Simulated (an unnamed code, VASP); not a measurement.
Given: the input of a run of the unnamed code on MgSb.

File input.yaml:

```yaml
crystal:
  lattice:
    - [0.0, 2.9955843624, 2.9955843624]
    - [2.9955843624, 0.0, 2.9955843624]
    - [2.9955843624, 2.9955843624, 0.0]
  atoms:
    - { symbol: Sb, position: [0.5, 0.5, 0.5] }
    - { symbol: Mg, position: [0.0, 0.0, 0.0] }
hamiltonian:
  xc: pbe
  pseudopotentials: { kind: paw }
kpoints:
  mp_grid: { grid: [8, 8, 8] }
scf:
  occupations: { method: fermi_dirac, width: 0.05 }
output:
  forces: true
  stress: true
  eigenvalues: true
```

Potentials or basis: unnamed-code PAW.

Command:

```sh
$ dft run input.yaml --threads 2 --pin off --max-ram 5120MiB --backend cpu --events-out ev --progress --plain --runs-dir out
```

Q: Set up the same calculation for VASP 6.6.1. Potentials there: VASP PAW PBE potentials, release 64 (Sb, Mg).

A: As run (the cutoff follows the program's own potentials):

INCAR

```
SYSTEM = MgSb
PREC = Accurate ; ENCUT = 520
EDIFF = 1E-7 ; ISMEAR = -1
SIGMA = 0.05 ; LREAL = .False.
LASPH = .True. ; NELM = 80
ALGO = Normal ; ISIF = 2
LWAVE = .False. ; LCHARG = .False.
GGA = PE ; NBANDS = 10
```

Contents of KPOINTS:

```
regular mesh
0
Gamma
  8 8 8
  0 0 0
```

File POSCAR:

```
MgSb
1.0
    0.0000000000      2.9955843624      2.9955843624
    2.9955843624      0.0000000000      2.9955843624
    2.9955843624      2.9955843624      0.0000000000
Sb Mg
1 1
Direct
    0.5000000000      0.5000000000      0.5000000000
    0.0000000000      0.0000000000      0.0000000000
```

Potentials or basis: VASP PAW PBE potentials, release 64 (Sb, Mg).

Command:

```console
$ cat potpaw_PBE.64/Sb/POTCAR potpaw_PBE.64/Mg/POTCAR > POTCAR
$ mpirun -np 1 vasp_std > vasp.out
```

Both were run:

|  | VASP | unnamed code | unnamed code less VASP |
| --- | --- | --- | --- |
| gap on the k mesh at the Fermi level (eV) | none | none | - |
| pressure (GPa) | -1.0 | -0.9 | +0.02 |

A gap of «none» marks a metal or a gap that the smearing closes. The two sets of potentials don't hold the same shells in valence.

The runs have no spin-orbit coupling, so splittings on Sb are missing.

Cost of the runs:

|  | unnamed code | VASP |
| --- | --- | --- |
| wall time | 0.93 s | not given |
| run on | 2 threads | 1 core |
| processor | Arm Neoverse V1 | AMD EPYC 9R45 (Zen 5) |
| launch command | `dft run input.yaml --threads 2 --pin off --max-ram 5120MiB --backend cpu --events-out ev --progress --plain --runs-dir out` | `mpirun -np 1 vasp_std > vasp.out` |

Each run was timed once on a shared host, so it is rough. A run may also have computed things that aren't shown. The unnamed code was a development build. These times show the scale of the cost.
